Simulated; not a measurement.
Runs of the program on In. It takes space group I4/mmm (No. 139, tetragonal). The conventional cell has a = 3.251 Å, b = 3.251 Å, c = 4.947 Å, α = 90.00°, β = 90.00°, γ = 90.00°. In (site symmetry 4/mmm) is surrounded by 12 In at 3.25 to 3.38 Å.

| task | level | potentials or basis | cell | k mesh | smearing | points for each segment of the path | mesh quality | gap on the mesh (eV) | pressure (GPa) | V0 of scaled cells (Å³/atom) | relaxed volume (Å³/atom) | B0 (GPa) |
| --- | --- | --- | --- | --- | --- | --- | --- | --- | --- | --- | --- | --- |
| relaxation of cell and atoms | HF | built-in PAW | relaxed | 6 × 6 × 6 | fermi-dirac 0.05 eV | - | coarse | none | - | - | 30.09 | - |
| band structure | HSE06 | built-in PAW | as given | 6 × 6 × 6 | fermi-dirac 0.05 eV | 4 | coarse | none | - | - | - | - |
| equation of state | PBE | built-in PAW soft_1 | as given | 11 × 11 × 11 | fermi-dirac 0.05 eV | - | not flagged | - | - | 27.52 | - | (c) |
| single point | PBE | built-in PAW | as given | 11 × 11 × 11 | fermi-dirac 0.05 eV | - | not flagged | none | 2.0 | - | - | - |
| relaxation of cell and atoms | HSE03 | built-in PAW | relaxed | 6 × 6 × 6 | fermi-dirac 0.05 eV | - | coarse | none | - | - | (a) | - |
| equation of state | PBEsol | built-in PAW | as given | 11 × 11 × 11 | fermi-dirac 0.05 eV | - | not flagged | - | - | (b) | - | 44 |
| single point | PBEsol0 | built-in PAW | as given | 6 × 6 × 6 | fermi-dirac 0.05 eV | - | coarse | none | - | - | - | - |
| single point | RPBE | built-in PAW | another cell of the same crystal, with 1 atom | 11 × 11 × 11 | gaussian 0.02 eV | - | not flagged | none | 3.7 | - | - | - |

Alike in all rows: no spin polarisation; cutoff (eV) 420.

Q: Fill in the values left out.

A: (a) 26.03; (b) 25.57; (c) 35.

Caveats: some runs use coarse meshes; the PAW data sets come from PBE, with cores solved anew for the run's functional, which leaves a small shift of forces and pressure (some runs); the potentials were made for another functional, which shifts forces and pressure (some runs); the plane-wave basis is chosen anew once the cell has moved, so the energies of steps on either side of that aren't comparable (some runs); the cell was scaled at fixed shape and fractional positions, which overstates the stiffness of a crystal with free parameters, most of all of layers and chains (some runs); the volume moved by over 15 % (some runs); the volume moved by +15 % from the deposited cell, more than functionals usually miss (some runs).

A k mesh can miss the band edges, and the runs leave out spin-orbit coupling on In.

A gap of «none» marks a metal or a gap under the smearing width.

Not every run made on this cell is shown here.

Run times: 8 timed runs behind this took 2.7 s to 1.9 min of wall time each (median 18 s), on 1 to 2 threads of various AMD EPYC, Arm Neoverse and Intel Xeon processors, plus one NVIDIA H100 GPU for 2 of the runs. For example: RPBE single point, 2.7 s on one thread; PBE single point, 2.8 s on one thread; PBE equation of state, 13 s on one thread; PBEsol0 single point, 23 s on one NVIDIA H100 GPU, with 2 threads; HSE03 cell relaxation, 83 s on one NVIDIA H100 GPU, with 2 threads; HSE06 band structure, 1.9 min on 2 threads. Launch command of the longest: `dft run input.yaml --threads 2 --pin off --max-ram 5632MiB --backend cpu --events-out ev --progress --plain --runs-dir out`. The times give a sense of scale, and aren't a controlled comparison. The hosts were shared with other jobs. The program was a development build.
